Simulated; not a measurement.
PbO (Litharge):

```
Pb O
1.0
     3.99000    0.00000    0.00000
     0.00000    3.99000    0.00000
     0.00000    0.00000    5.01000
Pb O
2 2
Direct
  0.50000 0.00000 0.76000
  0.00000 0.50000 0.24000
  0.50000 0.50000 0.00000
  0.00000 0.00000 0.00000
```

Below is the output of the program for this cell. Logs are shortened: lines on timing, memory, paths and dates and some standing lists are left out, and cuts for length are marked.

```text
Warning: RAYON_NUM_THREADS=2 ignored (pool sized by the plan → 2); use --threads N
Engine: dft, x86_64-unknown-linux-gnu
Pseudopotentials: kind: paw
Pseudopotential: Pb, paw, valence charge 14, recommended cutoff 420 eV (normal), Pb.paw
Pseudopotential: O, paw, valence charge 6, recommended cutoff 420 eV (normal), O.paw
Functional definition: PBE
  parameter kappa = 0.804
  parameter beta = 0.06672455060314922
  exchange = pbe_x(kappa = kappa, mu = beta*pi^2/3)
  correlation = pbe_c(beta = beta)
Crystal: 4 atoms, lattice volume = 79.760 Å³
Basis set: ecut = 420 eV, 1569 PW (Γ), exchange–correlation on 60×60×72 points (8 copies of the dense FFT grid, shifted against one another)
Bands: 24, of which v1, the nominal top of the filled ones, is band 20 counted from 1 (19 counted from 0)
Symmetry: 16 space group operations
k-points: 88 of 294 (irreducible under 2 space group operations, time reversal used)
Non-local potential: Pb, projectors of the file, l = 0: 2, l = 1: 2, l = 2: 2, l = 3: 2
Non-local potential: O, projectors of the file, l = 0: 2, l = 1: 2, l = 2: 1
PAW form: soft (Blöchl's): semilocal exchange-correlation on the pseudo side does not see the compensation charge
PAW one-centre angular grid: Pb, 590 points (default); XC on 64 Gauss nodes
PAW one-centre angular grid: O, 110 points (default); XC on 64 Gauss nodes
Initial density: superposition of atomic densities (neutral atoms: chi_scale 0, normalization atom), corrected by the library's trained network
Initial wavefunctions: pseudopotential atomic-orbital guess
Functional: x = pbe(κ = 0.804, μ = 0.2195149727645171), c = pbe(β = 0.06672455060314922)
SCF iter   1: F=—  HF=-24947.068995 eV  |F-HF|=—  |Δ(HF+E_count)|=         —  Δρ=1.53e-3  dr2=1.46e-3  ethr=1.77e-3  ⟨swp⟩=5.0  Hψ=8008  notcnv=0  defer=165
preconditioner: auto → Resta (q_TF=auto, 2.432 Å⁻¹)  ε∞=4.0  [insulator: Δε(μ)=1.407 eV  Ē_g=15.279 eV  n_scr=18 (ndim 8)  ℏωp=26.3 eV  f_vac=0.036  ε∞_Penn≈4.0]
SCF iter   2: F=—  HF=-24947.070388 eV  |F-HF|=—  |Δ(HF+E_count)|=   1.39e-3  Δρ=7.37e-4  dr2=2.33e-4  ethr=3.65e-6  ⟨swp⟩=2.8  Hψ=4953  notcnv=0  defer=172
SCF iter   3: F=—  HF=-24947.070551 eV  |F-HF|=—  |Δ(HF+E_count)|=   1.63e-4  Δρ=2.35e-4  dr2=3.06e-5  ethr=5.83e-7  ⟨swp⟩=2.0  Hψ=3665  notcnv=0  defer=172
[... 29 lines left out ...]
Fermi energy:    8.472306 eV
--- Per-component energies (eV) ---
  E_band       = -104.778416
  E_kinetic    = 927.714194
  E_local      = -3095.302292  (includes V_loc(G=0)·N_el)
  E_nonlocal   = 798.279156
  E_hartree    = 1230.185327
  E_xc         = -588.565481
  E_vxc        = -452.565807  (∫ρ·V_xc dr)
  E_paw        = -21129.016335  (= ΣΔE_a)
  E_vpaw       = -743.279142  (= ΣTr[D̂ρ^β])
  E_aug_tail   = 0.004830  (compensation charges beyond the density's cutoff)
  E_ewald      = -3090.369968
  E_smearing   = -0.000000  (= −TS)
  E_closure    = 0.000000  (closes the sum)
  Σ components = -24947.070568   (vs F -24947.070568, Δ=0.00e0)
--- Band table (eV; the first three rows and the last of 88) ---
  k-point 0: bands = ["-9.7830", "-9.2824", "-7.5418", "-7.5418", "-7.4830", "-7.4697", "-7.3976", "-7.3226", "-7.3208", "-7.3208", "-7.3005", "-5.9868", "1.3600", "1.7320", "4.3136", "4.3136", "6.8215", "6.9042", "6.9042", "8.4723", "10.9004", "14.0130", "14.0130", "14.0870"]
  k-point 1: bands = ["-9.7767", "-9.2781", "-7.5307", "-7.5307", "-7.4787", "-7.4719", "-7.3917", "-7.3342", "-7.3342", "-7.3268", "-7.3065", "-5.9830", "0.6421", "2.6215", "4.3537", "4.3537", "6.8108", "6.8981", "6.8981", "8.3217", "10.7087", "13.3635", "13.3635", "13.8472"]
  k-point 2: bands = ["-9.7640", "-9.2693", "-7.5021", "-7.5021", "-7.4965", "-7.4464", "-7.3765", "-7.3672", "-7.3672", "-7.3383", "-7.3218", "-5.9754", "0.0624", "3.6269", "4.4373", "4.4373", "6.7903", "6.8838", "6.8838", "7.8640", "10.5332", "12.6707", "12.6707", "13.0913"]
  k-point 87: bands = ["-9.4547", "-9.4329", "-7.4514", "-7.4492", "-7.3837", "-7.3656", "-7.3324", "-7.3239", "-7.3153", "-7.3147", "-6.6111", "-6.5168", "0.3992", "0.5041", "4.8301", "5.0714", "6.5456", "6.8152", "7.2521", "7.4897", "10.2371", "10.2596", "13.6977", "13.9643"]
--- Dielectric response (ions clamped): 3 representative field directions + reference, inside a basis on a mesh of 384 k-points (Σ response iterations 18) ---
  ε∞ (high-frequency dielectric tensor):
        6.866815     0.000000     0.000000
        0.000000     6.866815     0.000000
        0.000000     0.000000     6.265739
  Born effective charges Z* (e; rows j = field, columns β = displacement):
    site 0:
         3.15601    0.00000   -0.00000
        -0.00000    3.15601   -0.00000
        -0.00000    0.00000    2.32797
    site 1:
         3.15601    0.00000    0.00000
        -0.00000    3.15601    0.00000
         0.00000    0.00000    2.32797
    site 2:
        -3.15601    0.00000    0.00000
         0.00000   -3.15601    0.00000
        -0.00000   -0.00000   -2.32797
    site 3:
        -3.15601    0.00000    0.00000
         0.00000   -3.15601   -0.00000
        -0.00000    0.00000   -2.32797
  Z* charge neutrality: 3.158e-3 e pre-enforcement
  solved inside a basis spanned on kpoints, on 8×8×6 k-points, its susceptibility summed on 12×12×10: ε∞ is read to err by 2.1e-2, Z* by 1.7e-2 e (field_mesh: kpoints solves on kpoints); Z* is corrected for what the basis lacks
```

What input gives this log?

Born charges and dielectric tensor with PBE, no spin polarisation. The files as run (others can give the same):

input.yaml
```yaml
crystal:
  lattice:
    - [3.99, 0.0, 0.0]
    - [0.0, 3.99, 0.0]
    - [0.0, 0.0, 5.01]
  atoms:
    - { symbol: Pb, position: [0.5, 0.0, 0.76] }
    - { symbol: Pb, position: [0.0, 0.5, 0.24] }
    - { symbol: O, position: [0.5, 0.5, 0.0] }
    - { symbol: O, position: [0.0, 0.0, 0.0] }
hamiltonian:
  xc: pbe
  pseudopotentials: { kind: paw }
kpoints:
  mp_grid: { grid: [7, 7, 6] }
scf:
  occupations: { method: fixed }
output:
  eigenvalues: true
dielectric:
  method: response
```

Potentials or basis: built-in PAW.
Launch:
```sh
$ dft run input.yaml --threads 2 --pin off --max-ram 5632MiB --backend cpu --events-out ev --progress --plain --runs-dir out
```

Caveat: odd divisions of the mesh miss points on the zone boundary, where band edges often lie, so the gap on the mesh can be too wide; spin-orbit coupling is left out, which as a rule narrows the gap of such compounds by several tenths of an eV.

The run behind this (4 atoms in its input) took 2.2 min of wall time on 2 threads of Intel Xeon at 2.5 GHz (Skylake/Cascade Lake), with a peak memory of 0.98 GiB. The host was shared, so the time is rough. The program was a development build.
